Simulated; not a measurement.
**NiTe2: one cell, many SCF starts**

Wanted: the lowest electronic state of NiTe2 in this cell. One SCF may end in a higher state, so several starts are tried. The cell (6 atoms) is NiTe2 in its deposited structure (space group P-3m1, primitive cell doubled). Source: COD entry 9000030, which need not be the ambient phase.

Computed with an electronic-structure code (DFT PBEsol, PAW, plane waves, scalar-relativistic, unless a step's input says otherwise).

## 1. The structure to begin with

The structure is trigonal, space group P-3m1 (No. 164). Conventional cell: a = 3.835 Å, b = 3.835 Å, c = 5.255 Å, α = 90.00°, β = 90.00°, γ = 120.00°. Ni (site symmetry -3m) has 6 Te at 2.57 Å as nearest neighbours. Around Te (site symmetry 3m) lie 3 Ni at 2.57 Å.

As a file:

```cif
data_structure
_symmetry_space_group_name_H-M 'P-3m1'
_symmetry_Int_Tables_number 164
_cell_length_a 3.8350
_cell_length_b 3.8350
_cell_length_c 5.2550
_cell_angle_alpha 90.000
_cell_angle_beta 90.000
_cell_angle_gamma 120.000
_cell_volume 66.93
loop_
_atom_site_label
_atom_site_type_symbol
_atom_site_symmetry_multiplicity
_atom_site_Wyckoff_symbol
_atom_site_fract_x
_atom_site_fract_y
_atom_site_fract_z
_atom_site_occupancy
Ni1 Ni 1 a 0.00000 0.00000 0.00000 1
Te1 Te 2 d 0.33333 0.66667 0.25000 1
```

In tables a label like Te6 counts atoms in the order of input.yaml; a structure file may count by element.

Planned first: parallel moments, plain SCF; opposed moments +-, plain SCF; no spin polarisation; spin on, no moments given (the program may seed its own), plain SCF. What is tried next depends on their ends.

“Plain SCF” means no search for lower states. 

Moments by site are taken inside atomic spheres; the rest lies between them.

## 2. Parallel moments, plain SCF

Input file input.yaml:

```yaml
crystal:
  lattice:
    - [7.67000223, 0.0, 0.0]
    - [-1.91750056, 3.32120839, 0.0]
    - [0.0, 0.0, 5.255]
  atoms:
    - { symbol: Ni, position: [0.0, 0.0, 0.0], spin: 2.0 }
    - { symbol: Ni, position: [0.5, 0.0, 0.0], spin: 2.0 }
    - { symbol: Te, position: [0.16666667, 0.66666667, 0.25] }
    - { symbol: Te, position: [0.66666667, 0.66666667, 0.25] }
    - { symbol: Te, position: [0.33333333, 0.33333333, 0.75] }
    - { symbol: Te, position: [0.83333333, 0.33333333, 0.75] }
magnetization:
  spin_polarized: true
hamiltonian:
  xc: pbesol
  pseudopotentials: { kind: paw }
basis:
  ecutwfc: 420
kpoints:
  mp_grid: { grid: [4, 7, 5] }
scf:
  occupations: { method: fermi_dirac, width: 0.03 }
  lower_state_search: "off"
output:
  forces: true
  stress: true
```

Log, cut to the lines that bear on the results:

```text
Warning: crystal.symmetry: narrowed to the stabiliser of the k-point mesh — unitary ops 8 → 4; excluded 4 operations that carry a point of the 4×7×5 mesh (shift [0, 0, 0]) off the mesh (the run samples exactly the mesh kpoints.mp_grid names, as under crystal.symmetry.detect: false, and [...]
Pseudopotentials: kind: paw
Pseudopotential: Ni, paw, valence charge 18, recommended cutoff 420 eV (normal), Ni.paw
Pseudopotential: Te, paw, valence charge 16, recommended cutoff 420 eV (normal), Te.paw
Functional definition: PBEsol
[...]
Crystal: 6 atoms, lattice volume = 133.864 Å³
Basis set: ecut = 420 eV, 2595 PW (Γ), exchange–correlation on 108×54×72 points (8 copies of the dense FFT grid, shifted against one another)
Bands: 63, of which v1, the nominal top of the filled ones, is band 50 counted from 1 (49 counted from 0)
Symmetry: 4 space group operations
k-points: 71 of 140
[...]
Starting moments: Σ|m| = 4 μB on 2 of 6 sites
[...]
SCF iter   1: F=—  HF=-39219.873223 eV  |F-HF|=—  |Δ(HF+E_count)|=         —  Δρ=1.63e-1 (↑3.36e-2 ↓1.63e-1)  dr2=2.74e1  dr2_m=1.14e1  M=0.458 μB ∫|m|=0.699 μB  β_m=0.30  ethr=3.10e-3  ⟨swp⟩=7.2  Hψ=35233  notcnv=0  defer=40
[...]
spin=Collinear: Kerker preconditioning applied to the charge; magnetization (m = ρ↑ − ρ↓) channel mixes plain (no charge-response kernel on spin).
[...]
spin-set hold released at iteration 2 (the charge has settled, or the pull on large starting moments outlasts its swing): the magnetisation degrees of freedom join the quasi-Newton model from the next iteration; the mixer history was flushed
[...]
SCF iter  14: F=-39217.549153 eV  HF=-39217.549153 eV  |F-HF|=3.09e-8  |Δ(HF+E_count)|=   1.91e-9  Δρ=2.79e-6 (↑2.79e-6 ↓2.63e-6)  dr2=3.19e-8  dr2_m=2.36e-11  M=-0.000 μB ∫|m|=0.000 μB  ethr=2.28e-11  ⟨swp⟩=2.0  Hψ=25023  notcnv=0
WARN: the starting moments were not kept: the SCF closed with an absolute magnetisation of 8.9e-6 μB, where they sum to 4 μB in size (2 sites). That is at most 0.1 of that sum. Measured as dr2_m measures the in/out step, that magnetisation stands 3.0e-11 eV from none, at or under the [...]
SCF converged after 14 iterations
Magnetization: -0.0000 μB (50.0000 up, 50.0000 down)
Absolute magnetization: 0.0000 μB (∫|ρ↑−ρ↓|, with the PAW one-centre terms)
Spin contamination: 0.0000 ħ² per cell (⟨S²⟩ above its minimum at these occupations)
Per-site moments (μB) at R_I (Å): [(-2.0136646158856724e-6, 1.0620052751825968), (-2.013664615850253e-6, 1.0620052751825968), (-3.3656855306244983e-7, 1.0620052751825968), (-3.3656855312004373e-7, 1.0620052751825968), (-3.365685531211009e-7, 1.0620052751825968), (-3.365685531023612e-7, [...]
Free energy (F): -39217.549153 eV
[...]
E sigma→0 (E₀):  -39217.543538 eV
Entropy (-TS):   -0.011230 eV (-1.872 meV/atom)
Fermi energy:    12.498021 eV
[...]
--- Forces (eV/Å), atoms counted from 1 ---
  atom   1  Ni     0.00000000     0.00000000     0.00000000
  atom   2  Ni     0.00000000     0.00000000     0.00000000
  atom   3  Te    -0.00887171    -0.02406000    -0.10571285
  atom   4  Te    -0.00887171    -0.02406000    -0.10571285
  atom   5  Te     0.00887171     0.02406000     0.10571285
  atom   6  Te     0.00887171     0.02406000     0.10571285
[...]
--- Stress (GPa, compression-positive) ---
       -1.232932      -0.017897       0.037729
       -0.017897      -1.220323       0.034821
        0.037729       0.034821      -2.006521
  P = ⅓ Tr σ = -1.4866 GPa (-14.866 kbar)
```

It took 54 s on 2 threads of an x86-64 CPU, shared host; peak memory 1 GiB.

Result: non-magnetic, no gap on the k-mesh.

## 3. Opposed moments +-, plain SCF

Edit input.yaml of step 2 so:

```diff
@@ -7,3 +7,3 @@
     - { symbol: Ni, position: [0.0, 0.0, 0.0], spin: 2.0 }
-    - { symbol: Ni, position: [0.5, 0.0, 0.0], spin: 2.0 }
+    - { symbol: Ni, position: [0.5, 0.0, 0.0], spin: -2.0 }
     - { symbol: Te, position: [0.16666667, 0.66666667, 0.25] }
```

Log, cut to the lines that bear on the results:

```text
Warning: crystal.symmetry: narrowed to the stabiliser of the k-point mesh — unitary ops 4 → 2; excluded 2 operations that carry a point of the 4×7×5 mesh (shift [0, 0, 0]) off the mesh (the run samples exactly the mesh kpoints.mp_grid names, as under crystal.symmetry.detect: false, and [...]
[... 10 lines as in an earlier run ...]
Symmetry: 2 space group operations
[... 9 lines as in an earlier run ...]
Starting moments: Σ|m| = 4 μB on 2 of 6 sites
[... 2 lines as in an earlier run ...]
spin-down is spin-up translated by (0.5, 0, 0): one eigenproblem is solved per k-point and the antiferromagnetic symmetry of the starting moments is kept exactly by this SCF (crystal.symmetry.spin_inversion_symmetry: false solves both channels; [...]
SCF iter   1: F=—  HF=-39219.879047 eV  |F-HF|=—  |Δ(HF+E_count)|=         —  Δρ=1.17e-1 (↑1.17e-1 ↓1.17e-1)  dr2=2.75e1  dr2_m=1.13e1  M=0.000 μB ∫|m|=0.707 μB  β_m=0.30  ethr=3.10e-3  ⟨swp⟩=6.7  Hψ=17366  notcnv=0  defer=62
[...]
[... 1 line as in an earlier run ...]
[...]
[... 1 line as in an earlier run ...]
[...]
SCF iter  14: F=-39217.549153 eV  HF=-39217.549153 eV  |F-HF|=1.75e-9  |Δ(HF+E_count)|=   6.74e-9  Δρ=6.10e-7 (↑6.10e-7 ↓6.10e-7)  dr2=2.02e-9  dr2_m=7.05e-12  M=0.000 μB ∫|m|=0.000 μB  ethr=1.00e-10  ⟨swp⟩=4.0  Hψ=12810  notcnv=0
WARN: the starting moments were not kept: the SCF closed with an absolute magnetisation of 3.8e-6 μB, where they sum to 4 μB in size (2 sites). That is at most 0.1 of that sum. Measured as dr2_m measures the in/out step, that magnetisation stands 4.8e-12 eV from none, at or under the [...]
SCF converged after 14 iterations
Magnetization: 0.0000 μB (50.0000 up, 50.0000 down)
Absolute magnetization: 0.0000 μB (∫|ρ↑−ρ↓|, with the PAW one-centre terms)
Spin contamination: 0.0000 ħ² per cell (⟨S²⟩ above its minimum at these occupations)
Per-site moments (μB) at R_I (Å): [(-4.854772799708627e-7, 1.0620052751825968), (4.854772799708626e-7, 1.0620052751825968), (-4.124399321219042e-9, 1.0620052751825968), (4.124399321219049e-9, 1.0620052751825968), (4.124398905958732e-9, 1.0620052751825968), (-4.124398905958722e-9, [...]
Free energy (F): -39217.549153 eV
[...]
E sigma→0 (E₀):  -39217.543538 eV
Entropy (-TS):   -0.011230 eV (-1.872 meV/atom)
Fermi energy:    12.498050 eV
[... 29 lines left out: energy terms, forces, stress ...]
```

Wall time 26 s (2 threads of an x86-64 CPU, shared host); peak memory 0.98 GiB.

This is the state of step 2 again (non-magnetic), after 14 iterations.

## 4. No spin polarisation

Edit input.yaml of step 3 so:

```diff
@@ -6,4 +6,4 @@
   atoms:
-    - { symbol: Ni, position: [0.0, 0.0, 0.0], spin: 2.0 }
-    - { symbol: Ni, position: [0.5, 0.0, 0.0], spin: -2.0 }
+    - { symbol: Ni, position: [0.0, 0.0, 0.0] }
+    - { symbol: Ni, position: [0.5, 0.0, 0.0] }
     - { symbol: Te, position: [0.16666667, 0.66666667, 0.25] }
@@ -12,4 +12,2 @@
     - { symbol: Te, position: [0.83333333, 0.33333333, 0.75] }
-magnetization:
-  spin_polarized: true
 hamiltonian:
```

Log, cut to the lines that bear on the results:

```text
[... 10 lines as in an earlier run ...]
Bands: 57, of which v1, the nominal top of the filled ones, is band 50 counted from 1 (49 counted from 0)
[... 9 lines as in an earlier run ...]
[...]
[... 2 lines as in an earlier run ...]
SCF iter   1: F=—  HF=-39217.572536 eV  |F-HF|=—  |Δ(HF+E_count)|=         —  Δρ=1.68e-2  dr2=2.69e-1  ethr=1.77e-3  ⟨swp⟩=7.1  Hψ=15451  notcnv=0  defer=2
[...]
SCF iter   8: F=-39217.549153 eV  HF=-39217.549153 eV  |F-HF|=5.03e-9  |Δ(HF+E_count)|=   2.84e-9  Δρ=2.49e-6  dr2=6.93e-9  ethr=1.00e-10  ⟨swp⟩=4.0  Hψ=13473  notcnv=0
[...]
SCF converged after 8 iterations
Free energy (F): -39217.549153 eV
[...]
E sigma→0 (E₀):  -39217.543538 eV
Entropy (-TS):   -0.011230 eV (-1.872 meV/atom)
Fermi energy:    12.498056 eV
[... 29 lines left out: energy terms, forces, stress ...]
```

Run time: 16 s. Hardware: 2 threads of an x86-64 CPU, shared host; peak memory 0.73 GiB.

This is the state of step 2 again (non-magnetic), after 8 iterations.

## 5. Spin on, no moments given (the program may seed its own), plain SCF

Edit input.yaml of step 4 so:

```diff
@@ -25 +25,3 @@
   stress: true
+magnetization:
+  spin_polarized: true
```

Log, cut to the lines that bear on the results:

```text
[... 10 lines as in an earlier run ...]
Bands: 60, of which v1, the nominal top of the filled ones, is band 50 counted from 1 (49 counted from 0)
[... 9 lines as in an earlier run ...]
[...]
[... 2 lines as in an earlier run ...]
SCF iter   1: F=—  HF=-39225.305395 eV  |F-HF|=—  |Δ(HF+E_count)|=         —  Δρ=9.42e-2 (↑9.42e-2 ↓9.42e-2)  dr2=5.09e1  dr2_m=0.00e0  M=0.000 μB ∫|m|=0.000 μB  β_m=0.30  ethr=3.10e-3  ⟨swp⟩=7.2  Hψ=15756  notcnv=0  defer=1
[...]
[... 1 line as in an earlier run ...]
[...]
SCF iter  18: F=-39217.549153 eV  HF=-39217.549153 eV  |F-HF|=4.80e-9  |Δ(HF+E_count)|=   1.73e-8  Δρ=1.05e-6 (↑1.05e-6 ↓1.05e-6)  dr2=6.07e-9  dr2_m=0.00e0  M=0.000 μB ∫|m|=0.000 μB  ethr=1.00e-10  ⟨swp⟩=4.0  Hψ=12508  notcnv=0
[...]
SCF converged after 18 iterations
Magnetization: 0.0000 μB (50.0000 up, 50.0000 down)
Absolute magnetization: 0.0000 μB (∫|ρ↑−ρ↓|)
Spin contamination: 0.0000 ħ² per cell (⟨S²⟩ above its minimum at these occupations)
Per-site moments (μB) at R_I (Å): [(0.0, 1.0620052751825968), (0.0, 1.0620052751825968), (0.0, 1.0620052751825968), (0.0, 1.0620052751825968), (0.0, 1.0620052751825968), (0.0, 1.0620052751825968)]
Free energy (F): -39217.549153 eV
[...]
E sigma→0 (E₀):  -39217.543538 eV
Entropy (-TS):   -0.011230 eV (-1.872 meV/atom)
Fermi energy:    12.498042 eV
[... 29 lines left out: energy terms, forces, stress ...]
```

Run time: 35 s. Hardware: 2 threads of an x86-64 CPU, shared host; peak memory 0.99 GiB.

Nothing new: the 18 iterations lead to the state found in step 2 (non-magnetic).

## 6. Parallel moments scaled by 0.2, plain SCF

Edit input.yaml of step 5 so:

```diff
@@ -6,4 +6,4 @@
   atoms:
-    - { symbol: Ni, position: [0.0, 0.0, 0.0] }
-    - { symbol: Ni, position: [0.5, 0.0, 0.0] }
+    - { symbol: Ni, position: [0.0, 0.0, 0.0], spin: 0.4 }
+    - { symbol: Ni, position: [0.5, 0.0, 0.0], spin: 0.4 }
     - { symbol: Te, position: [0.16666667, 0.66666667, 0.25] }
@@ -12,2 +12,4 @@
     - { symbol: Te, position: [0.83333333, 0.33333333, 0.75] }
+magnetization:
+  spin_polarized: true
 hamiltonian:
@@ -25,3 +27 @@
   stress: true
-magnetization:
-  spin_polarized: true
```

Log, cut to the lines that bear on the results:

```text
[... 10 lines as in an earlier run ...]
Bands: 61, of which v1, the nominal top of the filled ones, is band 50 counted from 1 (49 counted from 0)
[... 10 lines as in an earlier run ...]
Starting moments: Σ|m| = 0.8 μB on 2 of 6 sites
[... 2 lines as in an earlier run ...]
SCF iter   1: F=—  HF=-39221.464980 eV  |F-HF|=—  |Δ(HF+E_count)|=         —  Δρ=8.91e-2 (↑5.25e-2 ↓8.91e-2)  dr2=2.97e1  dr2_m=4.31e-1  M=0.090 μB ∫|m|=0.131 μB  β_m=0.30  ethr=3.10e-3  ⟨swp⟩=7.0  Hψ=33388  notcnv=0  defer=6
[...]
[... 1 line as in an earlier run ...]
[...]
spin-set hold released at iteration 10 (site moments contracting): the magnetisation degrees of freedom join the quasi-Newton model from the next iteration; the mixer history was flushed
[...]
SCF iter  19: F=-39217.549153 eV  HF=-39217.549153 eV  |F-HF|=0.00e0  |Δ(HF+E_count)|=  5.82e-11  Δρ=1.90e-7 (↑1.90e-7 ↓1.43e-7)  dr2=2.46e-10  dr2_m=9.30e-12  M=-0.000 μB ∫|m|=0.000 μB  ethr=3.98e-12  ⟨swp⟩=1.2  Hψ=17752  notcnv=0
WARN: the starting moments were not kept: the SCF closed with an absolute magnetisation of 8.1e-6 μB, where they sum to 0.8 μB in size (2 sites). That is at most 0.1 of that sum. Measured as dr2_m measures the in/out step, that magnetisation stands 3.2e-11 eV from none, at or under the [...]
SCF converged after 19 iterations
Magnetization: -0.0000 μB (50.0000 up, 50.0000 down)
Absolute magnetization: 0.0000 μB (∫|ρ↑−ρ↓|, with the PAW one-centre terms)
Spin contamination: 0.0000 ħ² per cell (⟨S²⟩ above its minimum at these occupations)
Per-site moments (μB) at R_I (Å): [(-2.1534760263301377e-6, 1.0620052751825968), (-2.153476026302241e-6, 1.0620052751825968), (1.3055658545104187e-7, 1.0620052751825968), (1.3055658553436635e-7, 1.0620052751825968), (1.3055658580848297e-7, 1.0620052751825968), (1.3055658584413837e-7, [...]
Free energy (F): -39217.549153 eV
[...]
E sigma→0 (E₀):  -39217.543538 eV
Entropy (-TS):   -0.011230 eV (-1.872 meV/atom)
Fermi energy:    12.498042 eV
[... 29 lines left out: energy terms, forces, stress ...]
```

It took 58 s on 2 threads of an x86-64 CPU, shared host; peak memory 1 GiB.

The run ends in the same state as step 2 (non-magnetic); it took 19 iterations.

(Part 1 of 2 ends here.)
